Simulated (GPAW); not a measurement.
Crystal: ZrPbO3.

```xyz
5
Lattice="4.2089 0.0000 0.0000 0.0000 4.2089 0.0000 0.0000 0.0000 4.2089" Properties=species:S:1:pos:R:3 pbc="T T T"
Pb    2.1045    2.1045    2.1045
Zr    0.0000    0.0000    0.0000
O     0.0000    2.1045    0.0000
O     0.0000    0.0000    2.1045
O     2.1045    0.0000    0.0000
```

The cell is a database's computed one.

Base run:

```yaml
Program: GPAW 26.7.0
Functional: RPBE
Potentials_or_basis: the program's PAW data sets (release 1.2.1) made for this functional
Cutoff: 800 eV
Basis: pw
k_mesh: 6 × 6 × 6
Occupations: gaussian, width 0.05 eV
Spin: no spin polarisation
```

Its results: band gap on the k mesh 2.35 eV, indirect (least direct gap 2.47 eV); pressure 0.3 GPa.

The run is repeated on the same cell with these changes: functional from RPBE to PBEsol; potentials or basis from the program's PAW data sets (release 1.2.1) made for this functional to PAW data sets generated in the run's folder for this functional. What comes out?

Band gap on the k mesh 2.18 eV, indirect (least direct gap 2.30 eV); pressure -8.3 GPa.

Caveats: spin-orbit coupling is left out, which as a rule narrows the gap of such compounds by several tenths of an eV.

A k mesh can miss the band edges.

Wall time of the runs with 5 atoms in the input: RPBE single point, 46 s; PBEsol single point, 50 s. They ran on one thread of Arm Neoverse V2. The times give a sense of scale, and aren't a controlled comparison. The hosts were shared with other jobs.
